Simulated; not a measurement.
Crystal: SiO2.

```
Si O
1.0
     3.97557    2.29530    2.61654
    -3.97557    2.29530    2.61654
     0.00000   -4.59060    2.61654
Si O
3 6
Direct
  0.28433 0.50000 0.71567
  0.50000 0.71567 0.28433
  0.71567 0.28433 0.50000
  0.33352 0.66648 0.00000
  0.66648 0.00000 0.33352
  0.00000 0.33352 0.66648
  0.69051 0.50000 0.30949
  0.50000 0.30949 0.69051
  0.30949 0.69051 0.50000
```

The cell comes from a database or a generator and needn't be the stable form of this composition.

```yaml
Program: an electronic-structure code
Task: relaxation of cell and atoms
Functional: RPBE
Potentials_or_basis: built-in PAW
Cutoff: "420 eV (not typed: the program's choice for these potentials)"
k_mesh: 5 × 5 × 5
Occupations: fermi-dirac, width 0.05 eV
Spin: no spin polarisation
```

At the start: volume 15.92 Å³/atom.

Where does the relaxation end?

It ends after 8 steps and the volume is 16.67 Å³/atom (+4.7 %); space group R32 (No. 155, to 0.05 Å).

Step by step:
| step | energy change (eV) | largest force (eV/Å) | volume (Å³) |
| --- | --- | --- | --- |
| 1 | 0.0000 | 0.6198 | 143.26 |
| 2 | -0.0787 | 0.3797 | 146.33 |
| 3 | -0.1053 | 0.0908 | 149.64 |
| 4 | -0.1067 | 0.1516 | 149.31 |
| 5 | -0.1071 | 0.0035 | 149.41 |
| 6 | -0.1280 | 0.0034 | 149.41 |
| 7 | -0.1270 | 0.0019 | 150.03 |
| 8 | -0.1286 | 0.0021 | 150.03 |

Final structure:
```
CELL_PARAMETERS angstrom
4.04730 2.33671 2.64392
-4.04730 2.33671 2.64392
0.00000 -4.67341 2.64392
ATOMIC_POSITIONS crystal
Si 0.28566 0.50000 0.71434
Si 0.50000 0.71434 0.28566
Si 0.71434 0.28566 0.50000
O 0.33446 0.66554 0.00000
O 0.66554 0.00000 0.33446
O 0.00000 0.33446 0.66554
O 0.69034 0.50000 0.30966
O 0.50000 0.30966 0.69034
O 0.30966 0.69034 0.50000
```

Caveat: the plane-wave basis is chosen anew once the cell has moved, so the energies of steps on either side of that aren't comparable; the pressure holds a Pulay correction of +0.4 GPa for the finite cutoff; the PAW data sets come from PBE, with cores solved anew for the run's functional, which leaves a small shift of forces and pressure.

Run time: the RPBE cell relaxation behind this (9 atoms in its input) took 19 s of wall time on 4 threads of Arm Neoverse V2, with a peak memory of 0.45 GiB. The command was `dft run input.yaml --threads 4 --pin off --max-ram 11264MiB --backend cpu --events-out ev --progress --plain --runs-dir out`. The host was shared, and the program was a development build.
